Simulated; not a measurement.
# H2SO4 — field gradients at the nuclei

The cell is a Materials Project structure (computed, not necessarily an observed phase).

Space group Cc (No. 9); a = 9.0245, b = 4.7733, c = 8.2190 Å, β = 112.69°.

| site | Wyckoff | site symmetry | x | y | z |
| --- | --- | --- | --- | --- | --- |
| H1 | 4a | 1 | 0.4542 | 0.9379 | 0.3952 |
| H3 | 4a | 1 | 0.7777 | 0.9413 | 0.0829 |
| S | 4a | 1 | 0.5082 | 0.5936 | 0.2529 |
| O7 | 4a | 1 | 0.4837 | 0.7871 | 0.1116 |
| O8 | 4a | 1 | 0.5098 | 0.7555 | 0.4218 |
| O11 | 4a | 1 | 0.8543 | 0.8970 | 0.2027 |
| O12 | 4a | 1 | 0.1450 | 0.9120 | 0.3196 |

One atom of each set is listed; the run and its k-mesh use a cell of 14 atoms with edges of 5.10, 5.10, 8.22 Å.

Level of theory: DFT, PBE, plane waves and PAW, scalar-relativistic, 420 eV cutoff, Γ-centred 5×5×3 k-points, Fermi–Dirac smearing 0.02 eV.

C_Q = eQV_zz/h, which is 24.18 MHz for Q = 1 b and V_zz = 10²¹ V/m²; η = (V_xx − V_yy)/V_zz. ν_Q = 3|C_Q|/[2I(2I − 1)].

²H: I = 1, Q = 2.858 mb; ³³S: I = 3/2, Q = -69.40 mb; O-17: I = 5/2, Q = -25.58 mb. Nuclear quadrupole moments: year-2017 set (Pyykkö).

```json
{"site": "H1", "atoms": "2", "first shell": "1 O at 0.99 Å; also 1 O at 2.14 Å", "C_Q (MHz)": "0.251", "η": "0.10", "ν_Q (MHz)": "0.376"}
{"site": "H3", "atoms": "2", "first shell": "1 O at 0.98 Å", "C_Q (MHz)": "0.262", "η": "0.13", "ν_Q (MHz)": "0.393"}
{"site": "S", "atoms": "2", "first shell": "4 O at 1.43–1.59 Å", "C_Q (MHz)": "11.8", "η": "0.35", "ν_Q (MHz)": "5.90"}
{"site": "O7", "atoms": "2", "first shell": "1 S at 1.43 Å", "C_Q (MHz)": "-7.55", "η": "0.01", "ν_Q (MHz)": "1.13"}
{"site": "O8", "atoms": "2", "first shell": "1 H at 0.99 Å, 1 S at 1.58 Å, angle 114°", "C_Q (MHz)": "-9.60", "η": "0.82", "ν_Q (MHz)": "1.44"}
{"site": "O11", "atoms": "2", "first shell": "1 H at 0.98 Å, 1 S at 1.59 Å, angle 110°", "C_Q (MHz)": "-9.72", "η": "0.96", "ν_Q (MHz)": "1.46"}
{"site": "O12", "atoms": "2", "first shell": "1 S at 1.43 Å", "C_Q (MHz)": "-7.71", "η": "0.14", "ν_Q (MHz)": "1.16"}
```

At H1 and H3 V_zz points along its bond to O (within 1°) in each case. At O7 and O12 V_zz points along its bond to S (within 1°) in each case.

The largest force is 0.4 eV/Å, so the atoms aren't at the calculated equilibrium and relaxing them would move these values. Where η is near 1 the sign of V_zz means little.

Hardware: 1 thread of Arm Neoverse V1 (aarch64; 8 cores open to the job, memory cap 2.5 GiB, no GPU), a shared host with a load of 0.5 a core. Wall time 24 s, CPU time 24 s, peak memory 0.43 GiB.
